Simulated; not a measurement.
A plane-wave DFT run (scalar-relativistic PAW potentials unless the input names others): input and command.

```yaml
crystal:
  lattice:
    - [8.6460274396, -4.3230137198, -4.3230137198]
    - [4.3230137198, 4.3230137198, -8.6460274396]
    - [8.6460274396, 4.3230137198, 4.3230137198]
  atoms:
    - { symbol: Ca, position: [0.9615758623, 0.3268482753, 0.125] }
    - { symbol: Ca, position: [0.9314794831, 0.6666666667, 0.2387834318] }
    - { symbol: Ca, position: [0.3293499648, 0.3619541482, 0.0041945739] }
    - { symbol: Ca, position: [0.6518538502, 0.6666666667, 0.0112165682] }
    - { symbol: Ca, position: [0.621757471, 0.006485058, 0.125] }
    - { symbol: Ca, position: [0.5586958869, 0.3619541482, 0.2458054261] }
    - { symbol: Ca, position: [0.5509038161, 0.6666666667, 0.3972363958] }
    - { symbol: Ca, position: [0.8515560178, 0.0215367184, 0.3734712118] }
    - { symbol: Ca, position: [0.835134305, 0.3274387666, 0.5071685959] }
    - { symbol: Ca, position: [0.7916666667, 0.6666666667, 0.625] }
    - { symbol: Ca, position: [0.0246374464, -0.0286208149, 0.0041945739] }
    - { symbol: Ca, position: [0.2539833685, -0.0286208149, 0.2458054261] }
    - { symbol: Ca, position: [0.2064260696, 0.3117966149, 0.3734712118] }
    - { symbol: Ca, position: [0.1677834266, 0.6666666667, 0.4649600707] }
    - { symbol: Ca, position: [0.495906405, 0.0058945667, 0.5071685959] }
    - { symbol: Ca, position: [0.4504729261, 0.3490541477, 0.625] }
    - { symbol: Ca, position: [0.4155499068, 0.6666666667, 0.7850399293] }
    - { symbol: Ca, position: [0.7481990284, 1.0058945667, 0.7428314041] }
    - { symbol: Ca, position: [0.7317773155, 0.3117966149, 0.8765287882] }
    - { symbol: Ca, position: [0.1328604072, -0.0157208144, 0.625] }
    - { symbol: Ca, position: [0.0874269284, 0.3274387666, 0.7428314041] }
    - { symbol: Ca, position: [0.0324295172, 0.6666666667, 0.8527636042] }
    - { symbol: Ca, position: [0.3769072637, 1.0215367184, 0.8765287882] }
basis:
  ecutwfc: 420
  ecutrho_ratio: 2
kpoints:
  mp_grid: { grid: [4, 4, 4] }
hamiltonian:
  xc: pbesol
scf:
  occupations: { method: gaussian, width: 0.1 }
  max_iter: 50
output:
  forces: true
  eigenvalues: true
  stress: true
```

```bash
dft run input.yaml --threads 4 --pin off --max-ram 9216MiB --backend cpu --events-out ev --progress --plain --runs-dir out
```

Abridged log:
```
Warning: basis.ecutrho_ratio = 2 (ecutrho = 840 eV) is below the records' recommended 1680 eV
Basis set: ecut = 420 eV, 18905 PW (Γ), exchange–correlation on 128×128×128 points (8 copies of the dense FFT grid, shifted against one another)
Bands: 138, of which v1, the nominal top of the filled ones, is band 115 counted from 1 (114 counted from 0)
Symmetry: 4 space group operations
k-points: 24 of 64
SCF iter   1: F=—  HF=-41254.748637 eV  |F-HF|=—  |Δ(HF+E_count)|=         —  Δρ=2.28e-3  dr2=1.07e-1  ethr=1.77e-3  ⟨swp⟩=14.0  Hψ=17830  notcnv=0
SCF iter   2: F=—  HF=-41254.751958 eV  |F-HF|=—  |Δ(HF+E_count)|=   3.32e-3  Δρ=1.11e-3  dr2=2.84e-2  ethr=4.64e-5  ⟨swp⟩=2.1  Hψ=4231  notcnv=0  defer=1
SCF iter   3: F=—  HF=-41254.747495 eV  |F-HF|=—  |Δ(HF+E_count)|=   4.46e-3  Δρ=2.61e-4  dr2=3.51e-3  ethr=1.23e-5  ⟨swp⟩=3.0  Hψ=6482  notcnv=0  defer=1
SCF iter   4: F=—  HF=-41254.747027 eV  |F-HF|=—  |Δ(HF+E_count)|=   4.68e-4  Δρ=1.04e-4  dr2=7.25e-4  ethr=1.53e-6  ⟨swp⟩=2.0  Hψ=3427  notcnv=0  defer=1
SCF iter   5: F=—  HF=-41254.746899 eV  |F-HF|=—  |Δ(HF+E_count)|=   1.28e-4  Δρ=4.52e-5  dr2=6.87e-5  ethr=3.15e-7  ⟨swp⟩=2.0  Hψ=3752  notcnv=0  defer=1
SCF iter   6: F=—  HF=-41254.747955 eV  |F-HF|=—  |Δ(HF+E_count)|=   1.06e-3  Δρ=1.62e-5  dr2=6.71e-6  ethr=2.99e-8  ⟨swp⟩=2.0  Hψ=3979  notcnv=0  defer=85
SCF iter   7: F=—  HF=-41254.747954 eV  |F-HF|=—  |Δ(HF+E_count)|=   5.76e-7  Δρ=5.57e-6  dr2=6.26e-7  ethr=2.92e-9  ⟨swp⟩=3.0  Hψ=6126  notcnv=0  defer=85
SCF iter   8: F=-41254.747954 eV  HF=-41254.747954 eV  |F-HF|=5.17e-9  |Δ(HF+E_count)|=  6.77e-10  Δρ=1.68e-6  dr2=3.79e-8  ethr=4.35e-11  ⟨swp⟩=14.9  Hψ=14135  notcnv=0
SCF 1 converged in 8 iterations: F = -41254.747954 eV  dr2 = 3.79e-8
SCF converged after 8 iterations
Free energy (F): -41254.747954 eV
Harris-Foulkes:  -41254.747954 eV  (|F-HF|=5.17e-9)
Internal energy: -41254.575186 eV  (E = F + TS)
E sigma→0 (E₀):  -41254.661570 eV
Entropy (-TS):   -0.172768 eV (-7.512 meV/atom)
Fermi energy:    4.931865 eV
--- Forces (eV/Å), atoms counted from 1 ---
  atom   1  Ca     0.00000000    -0.00697409     0.00697409
  atom   2  Ca    -0.00455264    -0.00167397    -0.00167397
  atom   3  Ca     0.00194209     0.00485524     0.00800491
  atom   4  Ca     0.00455264     0.00167397     0.00167397
  atom   5  Ca     0.00000000     0.00697409    -0.00697409
  atom   6  Ca    -0.00194209    -0.00800491    -0.00485524
  atom   7  Ca    -0.01068603     0.00543240     0.00543240
  atom   8  Ca    -0.00395673     0.00371810    -0.00045419
  atom   9  Ca     0.00361525    -0.00816718    -0.00299823
  atom  10  Ca     0.00000000     0.00000000     0.00000000
  atom  11  Ca     0.00194209     0.00800491     0.00485524
  atom  12  Ca    -0.00194209    -0.00485524    -0.00800491
  atom  13  Ca    -0.00395673    -0.00045419     0.00371810
  atom  14  Ca     0.00296122    -0.00033449    -0.00033449
  atom  15  Ca     0.00361525    -0.00299823    -0.00816718
  atom  16  Ca     0.00000000    -0.00336871     0.00336871
  atom  17  Ca    -0.00296122     0.00033449     0.00033449
  atom  18  Ca    -0.00361525     0.00816718     0.00299823
  atom  19  Ca     0.00395673    -0.00371810     0.00045419
  atom  20  Ca     0.00000000     0.00336871    -0.00336871
  atom  21  Ca    -0.00361525     0.00299823     0.00816718
  atom  22  Ca     0.01068603    -0.00543240    -0.00543240
  atom  23  Ca     0.00395673     0.00045419    -0.00371810
--- Stress (GPa, compression-positive) ---
       -0.283953      -0.062636      -0.062636
       -0.062636      -0.338581       0.019422
       -0.062636       0.019422      -0.338581
  P = ⅓ Tr σ = -0.3204 GPa (-3.204 kbar)
settings of this run that can trade accuracy for cost: basis.ecutrho_ratio < 4. Do not mix this run's numbers with those of runs without the same settings; the input reference describes each key
```

One setting here is unusual or wrong in general: a density cutoff too low for products of the waves, which reach up to 4 times the waves' cutoff (basis.ecutrho_ratio: not typed → 2). For this cell it did little harm to the result: the run converged in 8 SCF iterations with an energy at zero smearing 0.11 meV/atom above the reference's, pressure -0.32 GPa, largest force 0.013 eV/Å, no gap on the mesh. A reference run on usual settings, whose relaxation ended at this geometry, converged, and the end of its own relaxation has pressure -0.32 GPa, largest force 0.013 eV/Å, no gap on the mesh.

It took 95 s on 4 threads of Arm Neoverse V1, on a shared host, peak memory 4.5 GiB.